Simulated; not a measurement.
**YCu under pressure**

The calculation used DFT PBE, scalar-relativistic, plane waves, PAW. Run with 420 eV cutoff, 12×12×12 k-mesh, Gaussian smearing of 0.10 eV, no spin polarisation.

Starting point, cell and atoms relaxed:

```
Y Cu
1.0
     3.48174    0.00000    0.00000
     0.00000    3.48174    0.00000
     0.00000    0.00000    3.48174
Y Cu
1 1
Direct
  0.00000 0.00000 0.00000
  0.50000 0.50000 0.50000
```

Cell and atoms are relaxed at each pressure within the symmetry of the start, at zero temperature, so transitions that lower the symmetry aren't seen. The k-mesh given is that at zero pressure and may differ at others. a, b and c are the lengths of the cell vectors above.

```tsv
P (GPa)	V (Å³/atom)	V/V0	a (Å)	b (Å)	c (Å)
-2	21.74	1.030	3.517	3.517	3.517
0	21.10	1.000	3.482	3.482	3.482
2	20.54	0.973	3.450	3.450	3.450
5	19.82	0.939	3.409	3.409	3.409
10	18.84	0.893	3.353	3.353	3.353
20	17.40	0.825	3.265	3.265	3.265
40	15.52	0.736	3.143	3.143	3.143
```

Task: What bulk modulus and pressure derivative fit these points?

Result: A third-order Birch–Murnaghan fit gives B0 = 71 GPa and B0' = 4.0.

Timing: 7 of the runs behind this (inputs of 2 atoms) took 7.9 to 21 s of wall time each (median 13 s), on 1 to 2 threads of Arm Neoverse V1 (where recorded). Among them: PBE cell relaxation, 7.9 s on 2 threads. Some hosts were shared, and the program was a development build.
